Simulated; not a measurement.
**K$_{2}$PdCl$_{4}$: what symmetry allows forces and stress to be**

```
CELL_PARAMETERS angstrom
6.86921 -0.03499 -0.17135
-0.03499 6.86921 0.17135
-0.09979 0.09979 4.36953
ATOMIC_POSITIONS crystal
K 0.00362 0.50429 0.51978
K 0.50429 0.00362 0.48022
Pd 0.01894 0.01894 0.00000
Cl 0.23148 0.23148 0.00000
Cl 0.77665 0.20803 0.96708
Cl 0.75698 0.75698 0.00000
Cl 0.20803 0.77665 0.03292
```

Theory: DFT PBEsol, scalar-relativistic, plane waves, PAW.

Settings: cutoff 420 eV, Γ-centred mesh 4×4×8 on the computed 7-atom cell, Gaussian smearing of 0.02 eV; no spin polarisation.

This distorted cell has space group C2, with 2 operations.

Problem. Without a calculation: in which directions can each atom feel a force?

Solution. A force must be left unchanged by every operation that keeps its atom in place, so it lies in the space that those operations leave fixed. Atoms that the group maps onto each other feel forces of one size.
```csv
atom,site symmetry,operations at the site,equivalent to atom,allowed force (Cartesian)
K1,1,1,1,any direction
K2,1,1,1,any direction
Pd3,2,2,3,"along (0.71, 0.71, 0.00)"
Cl4,2,2,4,"along (0.71, 0.71, 0.00)"
Cl5,1,1,5,any direction
Cl6,2,2,6,"along (0.71, 0.71, 0.00)"
Cl7,1,1,5,any direction
```

That leaves 9 independent force components of 21, tied by 1 condition that the forces sum to zero, so 8 remain. A relaxation in this cell that keeps the symmetry moves the atoms in these directions alone.

Problem. And the stress tensor?

Solution. It must be invariant under the point group, which leaves 4 independent components: xx = yy. Further linear relations between components hold in this frame.

Problem. Do the computed values obey this?

Solution. Yes. Forces (eV/Å):
```
K1  -0.164  0.073 -0.059
K2   0.073 -0.164  0.059
Pd3 -3.897 -3.897  0.000
Cl4  2.868  2.868  0.000
Cl5 -1.940  2.563 -0.040
Cl6  0.498  0.498  0.000
Cl7  2.563 -1.940  0.040
```

Stress (GPa, compression positive, xx yy zz yz xz xy): 7.70 7.70 -0.98 -0.51 0.51 -2.63. The program imposes the same operations on density, forces and stress, so this confirms the analysis and is no independent test of the calculation.

The PBEsol single point behind this (7 atoms in its input) took 25 s (wall time) on one thread (processor not recorded). Launch command: `dft run input.yaml --threads 1 --pin off --max-ram 2560MiB --backend cpu --events-out ev --progress --plain --runs-dir out`. The program was a development build.
